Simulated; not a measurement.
# LaI (P6_3/mmc): exact exchange against the cheap answer (a further series), part 3 of 3

Aim: see how the gap and pressure of LaI (P6_3/mmc) move with the amount and range of exact exchange, and what each run costs.

DFT at several levels, plane waves, PAW. The steps go on from the part before.

## Step 4: HSE06 form (fraction 0.15)

input.yaml reads:

```yaml
crystal:
  lattice:
    - [3.9383017112, 0.0, 0.0]
    - [-1.9691508556, 3.4106693297, 0.0]
    - [0.0, 0.0, 9.6671704078]
  atoms:
    - { symbol: La, position: [0.0, 0.0, 0.0] }
    - { symbol: La, position: [0.0, 0.0, 0.5] }
    - { symbol: I, position: [0.3333333333, 0.6666666667, 0.25] }
    - { symbol: I, position: [0.6666666667, 0.3333333333, 0.75] }
basis:
  ecutwfc: 420
  ecutrho_ratio: 4
kpoints:
  mp_grid: { grid: [6, 6, 2] }
hamiltonian:
  xc: { preset: hse06, exx: { coeff: 0.15, omega: 0.20787 } }
scf:
  occupations: { method: gaussian, width: 0.05 }
  n_extra_bands: 13
output:
  forces: true
  stress: true
  eigenvalues: true
  populations: true
  hubbard: { sites: [{ species: La, l: f }] }
  dos: { projected: true, de: 0.02 }
```

Launch:

```bash
$ dft run input.yaml --threads 4 --pin off --max-ram 6144MiB --backend cpu --events-out ev --progress --plain --runs-dir out
```

Log:

```text
Warning: output.stress: scf.convergence.dr2_threshold = 1e-7 eV (the SCF's general default) is looser than the 4e-10 eV advised for a printed stress (1e-10 eV for each atom of the cell: 4). What an SCF threshold leaves in a stress goes as its square root, and in the free energy as the threshold itself, and one threshold admits the most on a small cell: of the crystals measured, under no hybrid functional and no lock of the moments, on runs that ended without the residual-converged pass, on stresses that held no estimate of that error, the worst erred by over 100 MPa in a component at 1e-7 eV an atom and by under 5 at 1e-10. Set scf.convergence.dr2_threshold to 4e-10 eV or tighter. The threshold is an SCF's pass mark: one that does not reach it within its budget of iterations ends unconverged, or closes short of it on a stop that the run arms, and scf.convergence.dr2_threshold's page says what that costs each kind of run
Warning: output.stress: scf.exx.energy_threshold = 1e-6 eV is looser than the 4e-8 eV advised for a stress under a hybrid functional (1e-8 eV for each atom of the cell: 4). Every SCF of the exchange loop can meet its threshold on dr2 while the loop round them stops early: no threshold on dr2 bounds what that leaves in the stress. Set scf.exx.energy_threshold to 4e-8 eV or tighter. The threshold is the loop's pass mark: a loop that does not reach it within its budget of cycles ends unconverged, and scf.exx.energy_threshold's page has the law
Warning: RAYON_NUM_THREADS=4 ignored (pool sized by the plan → 4); use --threads N
La: projections on atomic orbitals take those of the free atom [Kr 4d10] 4f0 5s2 5p6 5d1 6s2, of charge +0.00 (hamiltonian.pseudopotentials.projection_atoms); the dataset's partial waves leave at most 1.9e-5 of an orbital's norm unspanned inside its sphere
scf.n_extra_bands = 13 over 28 filled bands (N_el = 56.0): the run solves 41 bands
Engine: dft, aarch64-unknown-linux-gnu
Pseudopotentials: kind: paw
Pseudopotential: La, paw, valence charge 11, recommended cutoff 420 eV (normal), La.paw
Pseudopotential: I, paw, valence charge 17, recommended cutoff 420 eV (normal), I.paw
Functional definition: unnamed
  parameter a_1 = 0.15
  parameter omega_1 = 0.20787/angstrom
  exchange = pbe_x + (-a_1)*pbe_x_sr(omega_1) + a_1*exact_x_sr(omega_1)
  correlation = pbe_c
Crystal: 4 atoms, lattice volume = 129.852 Å³
Basis set: ecut = 420 eV, 2577 PW (Γ), exchange–correlation on 54×54×144 points (8 copies of the dense FFT grid, shifted against one another)
Bands: 41, of which v1, the nominal top of the filled ones, is band 28 counted from 1 (27 counted from 0)
Symmetry: 24 space group operations
Space group: P63/mmc (ITA 194), of the structure as read, at distance tolerance 5.1e-5 Å
k-points: 14 of 72
Non-local potential: La, projectors of the file, l = 0: 3, l = 1: 2, l = 2: 2, l = 3: 3
Non-local potential: I, projectors of the file, l = 0: 2, l = 1: 2, l = 2: 2, l = 3: 2
PAW form: soft (Blöchl's): semilocal exchange-correlation on the pseudo side does not see the compensation charge
PAW frozen core: La, regenerated for the run's functional, and the local potential with it (the file was generated under x = pbe(κ = 0.804, μ = 0.2195149727645171), c = pbe(β = 0.06672455060314922))
PAW frozen core: I, regenerated for the run's functional, and the local potential with it (the file was generated under x = pbe(κ = 0.804, μ = 0.2195149727645171), c = pbe(β = 0.06672455060314922))
PAW one-centre angular grid: La, 590 points (default); XC on 64 Gauss nodes
PAW one-centre angular grid: I, 590 points (default); XC on 96 Gauss nodes
Initial density: superposition of atomic densities (neutral atoms: chi_scale 0, normalization atom), corrected by the library's trained network
Initial wavefunctions: pseudopotential atomic-orbital guess
Functional: x = pbe(κ = 0.804, μ = 0.2195149727645171), c = pbe(β = 0.06672455060314922), warm-up for x = pbe(κ = 0.804, μ = 0.2195149727645171) + 0.15 (exact − pbe) at short range (hse, ω = 0.20787 Å⁻¹), c = pbe(β = 0.06672455060314922)
SCF iter   1: F=—  HF=-27530.331739 eV  |F-HF|=—  |Δ(HF+E_count)|=         —  Δρ=2.41e-3  dr2=9.40e-3  ethr=1.77e-3  ⟨swp⟩=6.1  Hψ=2535  notcnv=0
preconditioner: auto → none  [insulator: Δε(μ)=0.093 eV  Ē_g=11.481 eV  σ=0.050 eV  W_gap=0.68  n_scr=36 (ndim 8)  ℏωp=18.4 eV  f_vac=0.000  D(μ)=2.72/eV (n_scr^D=10)]
SCF iter   2: F=—  HF=-27530.334593 eV  |F-HF|=—  |Δ(HF+E_count)|=   2.85e-3  Δρ=9.75e-4  dr2=9.96e-4  ethr=1.68e-5  ⟨swp⟩=5.9  Hψ=1845  notcnv=0
iter 3 solved again at ethr=1.25e-7 eV; its pass at ethr=1.78e-6 eV (dr2=7.02e-5 eV) is discarded
SCF iter   3: F=—  HF=-27530.335103 eV  |F-HF|=—  |Δ(HF+E_count)|=   5.10e-4  Δρ=3.04e-4  dr2=7.01e-5  ethr=1.25e-7  ⟨swp⟩=4.6  Hψ=2619  notcnv=0  defer=1
SCF iter   4: F=—  HF=-27530.335177 eV  |F-HF|=—  |Δ(HF+E_count)|=   7.40e-5  Δρ=8.35e-5  dr2=5.30e-6  ethr=1.25e-7  ⟨swp⟩=4.3  Hψ=1117  notcnv=0
SCF iter   5: F=—  HF=-27530.335186 eV  |F-HF|=—  |Δ(HF+E_count)|=   8.75e-6  Δρ=1.41e-5  dr2=3.70e-7  ethr=9.46e-9  ⟨swp⟩=5.4  Hψ=1331  notcnv=0
SCF iter   6: F=—  HF=-27530.335186 eV  |F-HF|=—  |Δ(HF+E_count)|=   1.42e-8  Δρ=4.17e-6  dr2=2.78e-8  ethr=6.61e-10  ⟨swp⟩=5.1  Hψ=1514  notcnv=0
SCF iter   7: F=—  HF=-27530.335186 eV  |F-HF|=—  |Δ(HF+E_count)|=   2.38e-9  Δρ=1.75e-6  dr2=5.40e-9  ethr=4.96e-11  ⟨swp⟩=5.3  Hψ=1320  notcnv=0
SCF iter   8: F=—  HF=-27530.335186 eV  |F-HF|=—  |Δ(HF+E_count)|=   1.66e-9  Δρ=7.59e-7  dr2=9.60e-10  ethr=9.65e-12  ⟨swp⟩=4.4  Hψ=1107  notcnv=0
SCF iter   9: F=-27530.335186 eV  HF=-27530.335186 eV  |F-HF|=8.37e-11  |Δ(HF+E_count)|=  1.75e-10  Δρ=2.99e-7  dr2=1.16e-10  ethr=1.71e-12  ⟨swp⟩=5.6  Hψ=1364  notcnv=0
SCF 1 converged in 9 iterations: F = -27530.335186 eV  dr2 = 1.16e-10
Initial density: handed on by an earlier stage of this run
Initial wavefunctions: those handed on with the density
Functional: x = pbe(κ = 0.804, μ = 0.2195149727645171) + 0.15 (exact − pbe) at short range (hse, ω = 0.20787 Å⁻¹), c = pbe(β = 0.06672455060314922)
Exchange kernel: α = 0.1500, screened, ω = 0.2079 Å⁻¹, Wigner–Seitz truncation, v(0) = 1045.9768 eV·Å³, q-mesh 6×6×2, nearest image of the exchange supercell L = 19.33 Å, pair-density grid 18×18×40, without the augmentation charges, whose exchange is taken in its separable form by FFT convolution over the k-point mesh (sized by the pseudopotential files, 24×24×72 at the most), smooth part of the exact exchange by density-matrix convolution
Frozen-core exchange: fock
[... 1 line left out ...]
SCF iter   1: F=—  HF=-27541.488791 eV  |F-HF|=—  |Δ(HF+E_count)|=         —  Δρ=4.76e-3  dr2=5.75e-2  ethr=4.31e-5  ⟨swp⟩=9.1  Hψ=3504  notcnv=0
eigensolver tolerance schedule calibrated: the retry pair's looser diagonalisation under-reported the residual by θ = 0.54 (0.16/decade); ethr = c·dr2/N_el runs at the constant in force after the calibration composes with the one it found (an armed cap, an earlier calibration), c = 3.9e-2
preconditioner: auto → none  [insulator: Δε(μ)=0.066 eV  Ē_g=6.657 eV  σ=0.050 eV  W_gap=0.58  n_scr=36 (ndim 8)  ℏωp=13.0 eV  f_vac=0.000  D(μ)=3.97/eV (n_scr^D=36)]
SCF iter   2: F=—  HF=-27541.464971 eV  |F-HF|=—  |Δ(HF+E_count)|=   2.38e-2  Δρ=1.15e-3  dr2=2.46e-3  ethr=3.65e-5  ⟨swp⟩=6.9  Hψ=2110  notcnv=0  defer=1
SCF iter   3: F=—  HF=-27541.471424 eV  |F-HF|=—  |Δ(HF+E_count)|=   6.45e-3  Δρ=6.58e-4  dr2=3.27e-4  ethr=1.55e-6  ⟨swp⟩=5.6  Hψ=1982  notcnv=0
SCF iter   4: F=—  HF=-27541.471351 eV  |F-HF|=—  |Δ(HF+E_count)|=   7.28e-5  Δρ=3.01e-4  dr2=4.26e-5  ethr=2.25e-7  ⟨swp⟩=4.7  Hψ=1529  notcnv=0  defer=1
SCF iter   5: F=—  HF=-27541.471367 eV  |F-HF|=—  |Δ(HF+E_count)|=   1.60e-5  Δρ=3.17e-5  dr2=1.04e-5  ethr=2.69e-8  ⟨swp⟩=5.0  Hψ=1531  notcnv=0  defer=2
SCF iter   6: F=—  HF=-27541.471530 eV  |F-HF|=—  |Δ(HF+E_count)|=   1.63e-4  Δρ=5.48e-5  dr2=1.14e-5  ethr=2.20e-9  ⟨swp⟩=9.4  Hψ=2749  notcnv=0  defer=33
SCF iter   7: F=-27541.471525 eV  HF=-27541.471525 eV  |F-HF|=5.19e-8  |Δ(HF+E_count)|=   4.21e-6  Δρ=5.56e-6  dr2=6.55e-8  ethr=2.20e-9  ⟨swp⟩=5.4  Hψ=1797  notcnv=0
SCF 2 converged in 7 iterations: F = -27541.471525 eV  dr2 = 6.55e-8
hybrid outer 1: dexx = +7.689e-3 eV, tail = 1.17e-5 eV
Exchange kernel: α = 0.1500, screened, ω = 0.2079 Å⁻¹, Wigner–Seitz truncation, v(0) = 1045.9768 eV·Å³, q-mesh 6×6×2, nearest image of the exchange supercell L = 19.33 Å, pair-density grid 18×18×40, without the augmentation charges, whose exchange is taken in its separable form by FFT convolution over the k-point mesh (sized by the pseudopotential files, 24×24×72 at the most), smooth part of the exact exchange by density-matrix convolution
Frozen-core exchange: fock
SCF iter   1: F=—  HF=-27541.471155 eV  |F-HF|=—  |Δ(HF+E_count)|=         —  Δρ=1.30e-5  dr2=4.30e-7  ethr=1.05e-7  ⟨swp⟩=9.5  Hψ=2126  notcnv=0
preconditioner: auto → none  [insulator: Δε(μ)=0.073 eV  Ē_g=6.338 eV  σ=0.050 eV  W_gap=0.63  n_scr=36 (ndim 8)  ℏωp=13.0 eV  f_vac=0.000  D(μ)=3.88/eV (n_scr^D=36)]
SCF iter   2: F=—  HF=-27541.471155 eV  |F-HF|=—  |Δ(HF+E_count)|=   8.05e-8  Δρ=4.98e-6  dr2=4.18e-8  ethr=6.52e-10  ⟨swp⟩=4.5  Hψ=1328  notcnv=0
SCF iter   3: F=-27541.471155 eV  HF=-27541.471155 eV  |F-HF|=4.55e-10  |Δ(HF+E_count)|=   2.34e-7  Δρ=9.54e-7  dr2=1.29e-9  ethr=3.48e-11  ⟨swp⟩=8.1  Hψ=2299  notcnv=0  defer=29
SCF 3 converged in 3 iterations: F = -27541.471155 eV  dr2 = 1.29e-9
  Residual-converged pass: ⟨swp⟩=3.1  Hψ=1134  notcnv=0  max |occ|·‖R‖ = 2.4e-6 eV (tolerance 2.4e-6 eV)  dr2=1.30e-9  dr2_onsite=9.26e-11  max |Δocc| = 5.1e-12
hybrid outer 2: dexx = +2.381e-7 eV, tail = 3.40e-9 eV, Δε = 1.63e-3 eV (about 3.59e-5 eV left of the loop's levels)
hybrid SCF converged: 2 outer / 10 inner (+9 warm-up), last move |dexx| = 2.38e-7 eV, tail = 3.40e-9 eV
Stability not checked: this state was not tested for a lower state beside it, because the functional holds exact exchange (a hybrid, or Hartree-Fock), whose exchange loop this test does not read (fock_operator; see scf.lower_state_search)
Free energy (F): -27541.471155 eV
Frozen-core exchange: fock
Harris-Foulkes:  -27541.471155 eV  (|F-HF|=4.55e-10)
Internal energy: -27541.466299 eV  (E = F + TS)
E sigma→0 (E₀):  -27541.468727 eV
Entropy (-TS):   -0.004856 eV (-1.214 meV/atom)
Fermi energy:    12.322357 eV
--- Per-component energies (eV) ---
  E_band       = -776.921675
  E_kinetic    = 765.970715
  E_local      = -4232.457406  (includes V_loc(G=0)·N_el)
  E_nonlocal   = 5.761401
  E_hartree    = 2130.669074
  E_xc         = -475.282050
  E_vxc        = -489.926141  (∫ρ·V_xc dr)
  E_exx        = -86.257729  (= α·E_x^exact, valence–valence)
  E_paw        = -20450.898356  (= ΣΔE_a)
  E_vpaw       = -915.090830  (= ΣTr[D̂ρ^β])
  E_aug_tail   = -0.000051  (compensation charges beyond the density's cutoff)
  E_ewald      = -5198.336466
  E_core_change = -0.635432  (= ΣΔE_core)
  E_smearing   = -0.004856  (= −TS)
  E_closure    = 0.000000  (closes the sum)
  Σ components = -27541.471155   (vs F -27541.471155, Δ=3.64e-12)
--- Forces (eV/Å), atoms counted from 1 ---
  atom   1  La     0.00000000     0.00000000     0.00000000
  atom   2  La     0.00000000    -0.00000000     0.00000000
  atom   3  I      0.00000000     0.00000000     0.00000000
  atom   4  I      0.00000000    -0.00000000     0.00000000
  max |Σ_I F_I| component: 1.16e-18 eV/Å
--- Stress (GPa, compression-positive) ---
        0.965382       0.000000       0.000000
        0.000000       0.965382       0.000000
        0.000000       0.000000      -0.150894
  P = ⅓ Tr σ = 0.5933 GPa (5.933 kbar)
--- Band table (eV; the first three rows and the last of 14) ---
  k-point 0: bands = ["-36.5470", "-36.5470", "-36.5420", "-36.5420", "-36.5420", "-36.5420", "-36.5068", "-36.5068", "-36.5068", "-36.5068", "-22.8294", "-22.8235", "-6.7246", "-6.1014", "-5.4457", "-5.4457", "-5.4334", "-5.4334", "-3.9063", "-2.8449", "5.4608", "7.1560", "8.3773", "8.3773", "8.8404", "8.8404", "10.0888", "12.1836", "13.1628", "13.1628", "13.7034", "13.7034", "13.7278", "13.9277", "14.2728", "14.3416", "14.5920", "14.5920", "14.6721", "14.6721", "14.8820"]
  k-point 1: bands = ["-36.5470", "-36.5470", "-36.5420", "-36.5420", "-36.5420", "-36.5420", "-36.5068", "-36.5068", "-36.5068", "-36.5068", "-22.8264", "-22.8264", "-6.4589", "-6.4589", "-5.4396", "-5.4396", "-5.4396", "-5.4396", "-3.3413", "-3.3413", "6.1977", "6.1977", "8.5912", "8.5912", "8.5912", "8.5912", "11.0813", "11.0813", "13.5828", "13.5828", "13.5828", "13.5828", "14.1124", "14.1124", "14.5012", "14.5012", "14.5012", "14.5012", "14.6393", "14.6393", "14.9123"]
  k-point 2: bands = ["-36.5468", "-36.5467", "-36.5421", "-36.5421", "-36.5420", "-36.5420", "-36.5067", "-36.5067", "-36.5063", "-36.5063", "-22.8087", "-22.8030", "-6.5901", "-6.0544", "-5.7548", "-5.6528", "-5.4935", "-5.4780", "-3.6108", "-2.9055", "5.8641", "6.8946", "7.5248", "7.6326", "8.1850", "8.5887", "10.6686", "12.3502", "12.8324", "12.8911", "13.5954", "13.9934", "14.0508", "14.3065", "14.4847", "14.5772", "14.6584", "14.6945", "14.7601", "14.8111", "14.8644"]
  k-point 13: bands = ["-36.5459", "-36.5459", "-36.5424", "-36.5424", "-36.5424", "-36.5424", "-36.5056", "-36.5056", "-36.5054", "-36.5054", "-22.7328", "-22.7328", "-6.1243", "-6.1243", "-6.0201", "-6.0201", "-5.9576", "-5.9576", "-2.9263", "-2.9263", "5.9269", "5.9269", "6.3016", "6.3016", "6.8826", "6.8826", "12.3399", "12.3399", "13.4983", "13.4983", "13.5461", "13.5461", "14.2780", "14.2780", "14.8355", "14.8355", "14.8902", "14.8902", "14.8927", "14.8927", "15.0483"]
--- Löwdin populations: 4 sites ---
  site symbol       q [e]
     0     La     11.0962
     1     La     11.0962
     2      I     16.8120
     3      I     16.8120
  spilling = 0.003278 (of n_electrons = 56.000000)
--- Occupation matrices: 2 shells (Löwdin-built; ε = 2.00e-2, provisional) ---
  La0 f_4F: site group D3d (-3m)
  La0 f_4F -      Tr n = 0.0615  λ = 0.004 0.004 0.005 0.008 0.011 0.015 0.015  [7× z3 0.14 Eu(0.57)]
  La1 f_4F: site group D3d (-3m)
  La1 f_4F -      Tr n = 0.0615  λ = 0.004 0.004 0.005 0.008 0.011 0.015 0.015  [7× z3 0.14 Eu(0.57)]
  Tr n, λ and their labels are of the run-group-symmetrised matrices; stabiliser: 48 of 48 elements of G0×{1,Θ} (closed), max defect 6.9e-17 at τ = 4.2e-3
```

Wall time 37 s (4 threads of Arm Neoverse V2, shared host); peak memory 2.4 GiB.

Read off: volume 32.463 Å³/atom, pressure 0.59 GPa, no gap.

Counts of states by energy window, in eV from the Fermi level:

| from | to | total | La 5d | I 5p | La 4f |
| --- | --- | --- | --- | --- | --- |
| -7 | -6 | 3.51 | 0.47 | 2.66 | 0.02 |
| -6 | -5 | 4.31 | 0.57 | 3.44 | 0.04 |
| -5 | -4 | 3.59 | 0.37 | 3.10 | 0.04 |
| -4 | -3 | 0.55 | 0.04 | 0.49 | 0.01 |
| -3 | -2 | 0.00 | 0.00 | 0.00 | 0.00 |
| -2 | -1 | 0.95 | 0.79 | 0.02 | 0.01 |
| -1 | 0 | 3.02 | 2.50 | 0.09 | 0.09 |
| 0 | 1 | 2.36 | 1.63 | 0.07 | 0.33 |
| 1 | 2 | 6.27 | 3.13 | 0.12 | 2.08 |

## Step 5: The sweep

What follows sums up all 3 parts.

| level | exact exchange | gap on the mesh (eV) | change of gap (eV) | pressure (GPa) | wall time | CPU time |
| --- | --- | --- | --- | --- | --- | --- |
| PBE (earlier series) | 0.00 | metal | 0 | 1.0 | 2.1 s | 6.2 s |
| HSE06 form (fraction 0.5) | 0.50 | metal | 0 | -0.2 | 48 s | 2.7 min |
| PBE0 form (fraction 0.05) | 0.05 | metal | 0 | 0.8 | 35 s | 1.9 min |
| HSE06 form (fraction 0.15) | 0.15 | metal | 0 | 0.6 | 37 s | 2.1 min |

Changes count from PBE. Times are on 4 threads of Arm Neoverse V2, shared host; the hybrid runs also made densities of states.

Every hybrid shown leaves the cell metallic on this mesh. The pressure spans -0.2 to 1.0 GPa, negative where a level wants a smaller cell on this coarse mesh, whose own error is in all of them. «metal» means no gap on the mesh; bands that overlap can still move apart without opening one. The median run with exact exchange took 20 times the CPU time of the cheap one. Gaps are over this coarse mesh alone, and total energies of different levels can't be compared. The program warned that the SCF threshold is loose for the stress of this hybrid run. For a metal under a hybrid functional this mesh is coarse.
